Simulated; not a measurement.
# AgB2 (P6/mmm): a series of runs, part 2 of 2

The steps go on from the part before.

## 4. Relaxation of cell and atoms, PBEsol, target pressure 5 GPa, at which the enthalpy is minimised

The input, input.yaml:

```yaml
crystal:
  lattice:
    - [3.0, 0.0, 0.0]
    - [-1.5, 2.5980762114, 0.0]
    - [0.0, 0.0, 3.24]
  atoms:
    - { symbol: Ag, position: [0.0, 0.0, 0.0] }
    - { symbol: B, position: [0.6666666667, 0.3333333333, 0.5] }
    - { symbol: B, position: [0.3333333333, 0.6666666667, 0.5] }
hamiltonian:
  xc: pbesol
  pseudopotentials: { kind: paw }
kpoints:
  mp_grid: { grid: [10, 10, 8] }
scf:
  occupations: { method: fermi_dirac, width: 0.05 }
output:
  forces: true
  stress: true
  eigenvalues: true
relax:
  f_tol: 0.01
  max_steps: 40
  cell: { stress_tol: 0.05, p_target: 5.0 }
```

Potentials or basis: built-in PAW.

Started as:

```
$ dft run input.yaml --threads 2 --pin off --max-ram 5632MiB --backend cpu --events-out ev --progress --plain --runs-dir out
```

The program printed:

```text
Warning: RAYON_NUM_THREADS=2 ignored (pool sized by the plan → 2); use --threads N
Engine: dft, aarch64-unknown-linux-gnu
Pseudopotentials: kind: paw
Pseudopotential: Ag, paw, valence charge 19, recommended cutoff 420 eV (normal), Ag.paw
Pseudopotential: B, paw, valence charge 3, recommended cutoff 420 eV (normal), B.paw
Functional definition: PBEsol
  exchange = pbesol_x
  correlation = pbesol_c
Crystal: 3 atoms, lattice volume = 25.253 Å³
Basis set: ecut = 420 eV, 491 PW (Γ), exchange–correlation on 48×48×48 points (8 copies of the dense FFT grid, shifted against one another)
Bands: 17, of which v1, the nominal top of the filled ones, is band 13 counted from 1 (12 counted from 0)
Symmetry: 24 space group operations
Space group: P6/mmm (ITA 191), of the structure as read, at distance tolerance 2.9e-5 Å
k-points: 70 of 800
Non-local potential: Ag, projectors of the file, l = 0: 3, l = 1: 2, l = 2: 2, l = 3: 1
Non-local potential: B, projectors of the file, l = 0: 2, l = 1: 2, l = 2: 1
PAW form: soft (Blöchl's): semilocal exchange-correlation on the pseudo side does not see the compensation charge
PAW frozen core: Ag, regenerated for the run's functional, and the local potential with it (the file was generated under x = pbe(κ = 0.804, μ = 0.2195149727645171), c = pbe(β = 0.06672455060314922))
PAW frozen core: B, regenerated for the run's functional, and the local potential with it (the file was generated under x = pbe(κ = 0.804, μ = 0.2195149727645171), c = pbe(β = 0.06672455060314922))
PAW one-centre angular grid: Ag, 590 points (default); XC on 64 Gauss nodes
PAW one-centre angular grid: B, 110 points (default); XC on 64 Gauss nodes
Initial density: superposition of atomic densities (neutral atoms: chi_scale 0, normalization atom), corrected by the library's trained network
Initial wavefunctions: pseudopotential atomic-orbital guess
Functional: x = pbesol(κ = 0.804, μ = 0.12345679012345678), c = pbesol(β = 0.046)
SCF iter   1: F=—  HF=-7825.010046 eV  |F-HF|=—  |Δ(HF+E_count)|=         —  Δρ=8.72e-3  dr2=1.48e-2  ethr=1.77e-3  ⟨swp⟩=4.3  Hψ=5039  notcnv=0
preconditioner: auto → none  [metal: Δε(μ)=0.013 eV  Ē_g=12.687 eV  σ=0.050 eV  W_gap=0.07  n_scr=8 (ndim 8)  ℏωp=30.5 eV  f_vac=0.000  D(μ)=1.60/eV (n_scr^D=20)  sad-step TF]
SCF iter   2: F=—  HF=-7825.006399 eV  |F-HF|=—  |Δ(HF+E_count)|=   3.65e-3  Δρ=4.24e-3  dr2=4.05e-3  ethr=5.93e-5  ⟨swp⟩=1.9  Hψ=2011  notcnv=0
SCF iter   3: F=—  HF=-7825.004827 eV  |F-HF|=—  |Δ(HF+E_count)|=   1.57e-3  Δρ=4.56e-4  dr2=4.31e-5  ethr=1.62e-5  ⟨swp⟩=2.1  Hψ=1698  notcnv=0
SCF iter   4: F=—  HF=-7825.004808 eV  |F-HF|=—  |Δ(HF+E_count)|=   1.84e-5  Δρ=8.50e-5  dr2=1.07e-6  ethr=1.72e-7  ⟨swp⟩=2.1  Hψ=1813  notcnv=0
iter 5 did not close the SCF: its close was put off for the readings that it lacked (scf_convergence_deferred on its scf_iter line)
SCF iter   5: F=-7825.004809 eV  HF=-7825.004809 eV  |F-HF|=2.54e-8  |Δ(HF+E_count)|=   2.80e-7  Δρ=1.48e-5  dr2=4.18e-8  ethr=4.30e-9  ⟨swp⟩=2.4  Hψ=2039  notcnv=0
SCF iter   6: F=-7825.004809 eV  HF=-7825.004809 eV  |F-HF|=8.28e-11  |Δ(HF+E_count)|=   8.68e-9  Δρ=1.16e-6  dr2=1.62e-10  ethr=1.67e-10  ⟨swp⟩=2.6  Hψ=4080  notcnv=0
SCF 1 converged in 6 iterations: F = -7825.004809 eV  dr2 = 1.62e-10
relax step   1: F+E_penalty+E_count = -7825.00480864 eV  Δ(F+E_penalty+E_count) = +0.000e0 eV  max|allowed force component| = 2.005e-17 eV/Å  Δτ_max = 0.0000 Å  P = +46.861 GPa  Ω = 25.253 Å³  (6 SCF iters, dr2 threshold 1.00e-7 eV, accepted)
Crystal: 3 atoms, lattice volume = 27.220 Å³
Basis set: ecut = 420 eV, 539 PW (Γ), exchange–correlation on 48×48×48 points (8 copies of the dense FFT grid, shifted against one another)
[... 114 lines left out ...]
preconditioner: auto → none  [metal: Δε(μ)=0.034 eV  Ē_g=11.262 eV  σ=0.050 eV  W_gap=0.17  n_scr=8 (ndim 8)  ℏωp=27.9 eV  f_vac=0.000  D(μ)=1.00/eV (n_scr^D=8)]
SCF iter   2: F=—  HF=-7826.006430 eV  |F-HF|=—  |Δ(HF+E_count)|=   8.67e-6  Δρ=1.81e-5  dr2=1.11e-8  ethr=2.08e-10  ⟨swp⟩=2.1  Hψ=2041  notcnv=0
SCF iter   3: F=—  HF=-7826.006430 eV  |F-HF|=—  |Δ(HF+E_count)|=   3.51e-8  Δρ=2.94e-6  dr2=7.63e-10  ethr=4.44e-11  ⟨swp⟩=2.1  Hψ=1655  notcnv=0
iter 4 did not close the SCF: its close was put off for the readings that it lacked (scf_convergence_deferred on its scf_iter line)
SCF iter   4: F=-7826.006430 eV  HF=-7826.006430 eV  |F-HF|=2.00e-11  |Δ(HF+E_count)|=  5.64e-10  Δρ=4.92e-7  dr2=1.67e-11  ethr=3.05e-12  ⟨swp⟩=2.1  Hψ=1901  notcnv=0
iter 5 did not close the SCF: its close was put off for the readings that it lacked (scf_convergence_deferred on its scf_iter line)
SCF iter   5: F=-7826.006430 eV  HF=-7826.006430 eV  |F-HF|=9.09e-13  |Δ(HF+E_count)|=  2.09e-11  Δρ=3.37e-8  dr2=1.84e-13  ethr=1.00e-12  ⟨swp⟩=1.0  Hψ=1190  notcnv=0
iter 6 did not close the SCF: its close was put off for the readings that it lacked (scf_convergence_deferred on its scf_iter line)
SCF iter   6: F=-7826.006430 eV  HF=-7826.006430 eV  |F-HF|=1.82e-12  |Δ(HF+E_count)|=  9.09e-13  Δρ=4.44e-9  dr2=1.98e-15  ethr=1.00e-12  ⟨swp⟩=1.0  Hψ=1190  notcnv=0
iter 7 did not close the SCF: its close was put off for the readings that it lacked (scf_convergence_deferred on its scf_iter line)
SCF iter   7: F=-7826.006430 eV  HF=-7826.006430 eV  |F-HF|=1.82e-12  |Δ(HF+E_count)|=  1.82e-12  Δρ=7.60e-10  dr2=8.22e-17  ethr=1.00e-12  ⟨swp⟩=1.0  Hψ=1190  notcnv=0
SCF iter   8: F=-7826.006430 eV  HF=-7826.006430 eV  |F-HF|=0.00e0  |Δ(HF+E_count)|=  1.82e-12  Δρ=1.03e-10  dr2=1.21e-18  ethr=1.00e-12  ⟨swp⟩=1.6  Hψ=2714  notcnv=0
SCF 11 converged in 8 iterations: F = -7826.006430 eV  dr2 = 1.21e-18
relax step  11: F+E_penalty+E_count = -7826.00643039 eV  Δ(F+E_penalty+E_count) = -2.820e-4 eV  max|allowed force component| = 7.401e-17 eV/Å  Δτ_max = 0.0000 Å  P = +5.014 GPa  Ω = 30.062 Å³  stress off target by 3.38e-2 GPa  SCF on the basis re-selected at this cell (its energy is not comparable with the rows above)  (8 SCF iters)
basis re-selected at this cell: Δ(F+E_penalty+E_count) = -2.820e-4 eV, ΔP = -0.004 GPa vs the last step (what re-selecting the basis moved, of the pressure what is left beyond the Pulay correction that the steps carried, after the strain that the cell walked since its last selection, with what the two solves' SCF thresholds leave and, on support functions, any second-order correction that the steps lacked; it is no measure of the basis error at this ecutwfc). This SCF's stress stands 3.38e-2 GPa from its target on what of the cell is left free (relax.cell.stress_tol is 5.00e-2 GPa) and its largest allowed force component is 7.40e-17 eV/Å (relax.f_tol is 1.00e-2 eV/Å): within both
SCF converged after 8 iterations
Free energy (F): -7826.006430 eV
Harris-Foulkes:  -7826.006430 eV  (|F-HF|=0.00e0)
Internal energy: -7825.998483 eV  (E = F + TS)
E sigma→0 (E₀):  -7826.002456 eV
Entropy (-TS):   -0.007948 eV (-2.649 meV/atom)
Fermi energy:    14.367287 eV
--- Per-component energies (eV) ---
  E_band       = -240.805851
  E_kinetic    = 622.319013
  E_local      = -2667.392771  (includes V_loc(G=0)·N_el)
  E_nonlocal   = 108.127466
  E_hartree    = 1211.289988
  E_xc         = -247.169793
  E_vxc        = -309.948332  (∫ρ·V_xc dr)
  E_paw        = -3985.672725  (= ΣΔE_a)
  E_vpaw       = -416.491504  (= ΣTr[D̂ρ^β])
  E_aug_tail   = 0.000300  (compensation charges beyond the density's cutoff)
  E_ewald      = -2867.852122
  E_core_change = 0.352161  (= ΣΔE_core)
  E_smearing   = -0.007948  (= −TS)
  E_closure    = 0.000000  (closes the sum)
  Σ components = -7826.006430   (vs F -7826.006430, Δ=0.00e0)
--- Forces (eV/Å), atoms counted from 1 ---
  atom   1  Ag     0.00000000    -0.00000000     0.00000000
  atom   2  B      0.00000000     0.00000000     0.00000000
  atom   3  B      0.00000000    -0.00000000     0.00000000
  max |Σ_I F_I| component: 3.70e-17 eV/Å
--- Stress (GPa, compression-positive) ---
        5.003442      -0.000000       0.000000
       -0.000000       5.003442       0.000000
        0.000000       0.000000       5.033755
  P = ⅓ Tr σ = 5.0135 GPa (50.135 kbar)
--- Band table (eV; the first three rows and the last of 70) ---
  k-point 0: bands = ["-77.6858", "-41.1771", "-41.1771", "-41.1594", "1.7728", "8.3746", "9.3404", "9.3404", "10.3780", "10.3780", "10.4031", "15.6800", "15.6800", "16.2425", "21.8024", "21.8024", "23.9030"]
  k-point 1: bands = ["-77.6858", "-41.1771", "-41.1771", "-41.1597", "1.8934", "8.1776", "9.3620", "9.3620", "10.0566", "10.3495", "10.3495", "15.6194", "15.6194", "17.0384", "21.9858", "21.9858", "23.7661"]
  k-point 2: bands = ["-77.6857", "-41.1771", "-41.1771", "-41.1604", "2.2274", "7.5089", "9.4155", "9.4155", "9.6268", "10.2822", "10.2822", "15.4736", "15.4736", "18.8974", "22.4646", "22.4646", "23.5273"]
  k-point 69: bands = ["-77.6777", "-41.2464", "-41.2301", "-41.1492", "6.0027", "6.9503", "8.9302", "9.1162", "9.2622", "10.3003", "12.2007", "12.2494", "13.9096", "15.8883", "18.1779", "25.8067", "25.9496"]
--- Relaxed structure (9 steps of the walk, 9 accepted, 2 SCFs on fresh bases) ---
  F+E_penalty+E_count = -7826.00643039 eV   max|allowed force component| = 7.401e-17 eV/Å   (the final SCF, on the basis selected at the relaxed cell)
  cell:  # Å, volume = 30.0617 Å³
    - [2.981681245408261, 1.124169199234601e-33, 0.0]
    - [-1.4908406227041304, 2.5822117045111765, 0.0]
    - [0.0, 0.0, 3.9044557611880033]
  atoms:
    - { symbol: Ag, position: [-4.740502857404135e-35, -7.206993706255925e-36, 0.0] }
    - { symbol: B, position: [0.6666666666666666, 0.3333333333333333, 0.5] }
    - { symbol: B, position: [0.3333333333333333, 0.6666666666666666, 0.5] }
```

Run time: 11 s. Hardware: 2 threads of Arm Neoverse V2, shared host; peak memory 0.32 GiB.

Results:

| Item | Value |
| --- | --- |
| Free energy | -7826.0064 eV |
| Relaxed volume | 10.02 Å³/atom |
| Relaxed cell | a = 2.982 Å, b = 2.982 Å, c = 3.904 Å, α = 90.00°, β = 90.00°, γ = 120.00° |
| Space group after relaxing (to 0.05 Å) | P6/mmm (No. 191) |
| Energy change on relaxing (the enthalpy is what falls) | -333.9 meV/atom |
| Ionic steps | 11 |
| Pressure after relaxing | 5.0 GPa |
| Band gap on the k mesh | none (metal or under the smearing width) |

Step by step:
| step | energy change (eV) | largest force (eV/Å) | volume (Å³) |
| --- | --- | --- | --- |
| 1 | 0.0000 | 0.0000 | 25.25 |
| 2 | -0.5305 | 0.0000 | 27.22 |
| 3 | -0.7850 | 0.0000 | 28.58 |
| 4 | -0.8986 | 0.0000 | 28.81 |
| 5 | -0.9665 | 0.0000 | 29.98 |
| 6 | -0.9624 | 0.0000 | 29.79 |
| 7 | -0.9619 | 0.0000 | 29.77 |
| 8 | -0.9889 | 0.0000 | 29.77 |
| 9 | -0.9990 | 0.0000 | 29.99 |
| 10 | -1.0013 | 0.0000 | 30.06 |
| 11 | -1.0016 | 0.0000 | 30.06 |

Final structure:
```
Ag B
1.0
     2.98168    0.00000    0.00000
    -1.49084    2.58221    0.00000
     0.00000    0.00000    3.90446
Ag B
1 2
Cartesian
  0.0000 0.0000 0.0000
  1.4908 0.8607 1.9522
  0.0000 1.7215 1.9522
```

Caveat: the volume moved by over 15 %; the plane-wave basis is chosen anew once the cell has moved, so the energies of steps on either side of that aren't comparable; the PAW data sets come from PBE, with cores solved anew for the run's functional, which leaves a small shift of forces and pressure. Zero-point motion and thermal expansion aren't in these numbers.

## 5. Relaxation of cell and atoms, PBEsol, target pressure 10 GPa, at which the enthalpy is minimised

input.yaml, as its differences from that of step 4:

```diff
@@ -23,2 +23,2 @@
   max_steps: 40
-  cell: { stress_tol: 0.05, p_target: 5.0 }
+  cell: { stress_tol: 0.05, p_target: 10.0 }
```

Potentials or basis: built-in PAW.

Started as:

```
$ dft run input.yaml --threads 2 --pin off --max-ram 5632MiB --backend cpu --events-out ev --progress --plain --runs-dir out
```

The program printed:

```text
Warning: RAYON_NUM_THREADS=2 ignored (pool sized by the plan → 2); use --threads N
[... 7 set-up lines as earlier in the session ...]
Crystal: 3 atoms, lattice volume = 25.253 Å³
Basis set: ecut = 420 eV, 491 PW (Γ), exchange–correlation on 48×48×48 points (8 copies of the dense FFT grid, shifted against one another)
[... 184 lines left out ...]
  atom   2  B      0.00000000    -0.00000000     0.00000000
  atom   3  B      0.00000000     0.00000000     0.00000000
  max |Σ_I F_I| component: 1.85e-17 eV/Å
--- Stress (GPa, compression-positive) ---
        9.994686      -0.000000       0.000000
       -0.000000       9.994686       0.000000
        0.000000       0.000000      10.019691
  P = ⅓ Tr σ = 10.0030 GPa (100.030 kbar)
--- Band table (eV; the first three rows and the last of 70) ---
  k-point 0: bands = ["-77.2517", "-40.7419", "-40.7419", "-40.7254", "2.0756", "8.7460", "9.7314", "9.7314", "10.8168", "10.8168", "10.8455", "16.2133", "16.2133", "16.9929", "22.3215", "22.3215", "24.4972"]
  k-point 1: bands = ["-77.2517", "-40.7419", "-40.7419", "-40.7258", "2.2024", "8.5437", "9.7552", "9.7552", "10.5030", "10.7851", "10.7851", "16.1465", "16.1465", "17.7937", "22.5177", "22.5177", "24.3376"]
  k-point 2: bands = ["-77.2517", "-40.7418", "-40.7418", "-40.7266", "2.5545", "7.8603", "9.8142", "9.8142", "10.0711", "10.7103", "10.7103", "15.9855", "15.9855", "19.6786", "23.0300", "23.0300", "24.0678"]
  k-point 69: bands = ["-77.2428", "-40.8167", "-40.7990", "-40.7145", "6.3399", "7.2898", "9.2992", "9.4962", "9.6372", "10.7525", "12.7885", "12.8337", "14.3899", "16.3988", "18.7372", "26.5908", "26.6239"]
--- Relaxed structure (9 steps of the walk, 9 accepted, 2 SCFs on fresh bases) ---
  F+E_penalty+E_count = -7825.97001883 eV   max|allowed force component| = 7.710e-17 eV/Å   (the final SCF, on the basis selected at the relaxed cell)
  cell:  # Å, volume = 29.2786 Å³
    - [2.963376831192585, -2.8001659798453107e-34, 0.0]
    - [-1.4816884155962926, 2.5663596167990086, 0.0]
    - [0.0, 0.0, 3.8498671344245556]
  atoms:
    - { symbol: Ag, position: [3.0973326068929256e-35, 6.306119492973926e-35, 0.0] }
    - { symbol: B, position: [0.6666666666666666, 0.3333333333333333, 0.49999999999999994] }
    - { symbol: B, position: [0.3333333333333333, 0.6666666666666666, 0.49999999999999994] }
```

Run time: 11 s. Hardware: 2 threads of Arm Neoverse V2, shared host; peak memory 0.32 GiB.

Results:

```yaml
Free_energy: -7825.9700 eV
Relaxed_volume: 9.76 Å³/atom
Relaxed_cell: a = 2.963 Å, b = 2.963 Å, c = 3.850 Å, α = 90.00°, β = 90.00°, γ = 120.00°
Space_group_after_relaxing_to_0.05_Å: P6/mmm (No. 191)
Energy_change_on_relaxing_the_enthalpy_is_what_falls: -321.7 meV/atom
Ionic_steps: 11
Pressure_after_relaxing: 10.0 GPa
Band_gap_on_the_k_mesh: none (metal or under the smearing width)
```

The path:
| step | energy change (eV) | largest force (eV/Å) | volume (Å³) |
| --- | --- | --- | --- |
| 1 | 0.0000 | 0.0000 | 25.25 |
| 2 | -0.5159 | 0.0000 | 27.08 |
| 3 | -0.7730 | 0.0000 | 28.27 |
| 4 | -0.8745 | 0.0000 | 28.44 |
| 5 | -0.9432 | 0.0000 | 29.32 |
| 6 | -0.9313 | 0.0000 | 29.09 |
| 7 | -0.9306 | 0.0000 | 29.08 |
| 8 | -0.9509 | 0.0000 | 29.08 |
| 9 | -0.9625 | 0.0000 | 29.24 |
| 10 | -0.9650 | 0.0000 | 29.28 |
| 11 | -0.9652 | 0.0000 | 29.28 |

Final structure:
```yaml
crystal:
  lattice:
    - [2.96338, 0.00000, 0.00000]
    - [-1.48169, 2.56636, 0.00000]
    - [0.00000, 0.00000, 3.84987]
  atoms:
    - { symbol: Ag, position: [0.00000, 0.00000, 0.00000] }
    - { symbol: B, position: [0.66667, 0.33333, 0.50000] }
    - { symbol: B, position: [0.33333, 0.66667, 0.50000] }
```

Caveat: the volume moved by over 15 %; the plane-wave basis is chosen anew once the cell has moved, so the energies of steps on either side of that aren't comparable; the PAW data sets come from PBE, with cores solved anew for the run's functional, which leaves a small shift of forces and pressure.

## 6. Overview

```csv
cell,target pressure (GPa),gap on the mesh (eV),pressure (GPa)
relaxed,0,none,0.0
relaxed to 2 GPa,2,none,2.0
relaxed to 5 GPa,5,none,5.0
relaxed to 10 GPa,10,none,10.0
```

Alike in all rows: task relaxation of cell and atoms; level PBEsol; potentials or basis built-in PAW; no spin polarisation; k mesh 10 × 10 × 8; cutoff (eV) 420; smearing fermi-dirac 0.05 eV.

Caveats: the volume moved by over 15 %; the plane-wave basis is chosen anew once the cell has moved, so the energies of steps on either side of that aren't comparable; the PAW data sets come from PBE, with cores solved anew for the run's functional, which leaves a small shift of forces and pressure.

Absolute energies hang on the potentials; compare differences alone.
